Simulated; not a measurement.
Method: DFT PBE, scalar-relativistic, plane waves, PAW. All cells share a 420 eV cutoff and Γ-centred k meshes spaced at most 0.3 Å⁻¹ (0.19 for metals, 2π included).

All energies are static (0 K, no zero-point motion). The comparison covers the computed candidates alone. The k mesh leaves about 4 meV/atom of noise in metals. No run is spin-polarised.

24 distinct structures were compared, and only named types are asked about.

Task: Which is lower for Ru, the hcp or the dhcp structure, and by how much?

Result: The hcp structure, by 80 meV/atom. It takes 13.8 Å³/atom against 13.8.

Task: Which is lower for Ru, the omega or the samarium (9R) structure, and by how much?

Result: The samarium (9R) structure, by 219 meV/atom. It takes 13.8 Å³/atom against 14.1.

Task: Which is lower for Ru, the dhcp or the omega structure, and by how much?

Result: The dhcp structure, by 178 meV/atom. It takes 13.8 Å³/atom against 14.1.

Cost: 43 of the runs behind this (PBE cell relaxation) took 2.7 s to 7.3 min of wall time each (median 29 s), on 1 to 4 threads of Arm Neoverse V1 or Intel Xeon Platinum 8488C (Sapphire Rapids), where recorded. Some hosts were shared with other jobs. The program was a development build.
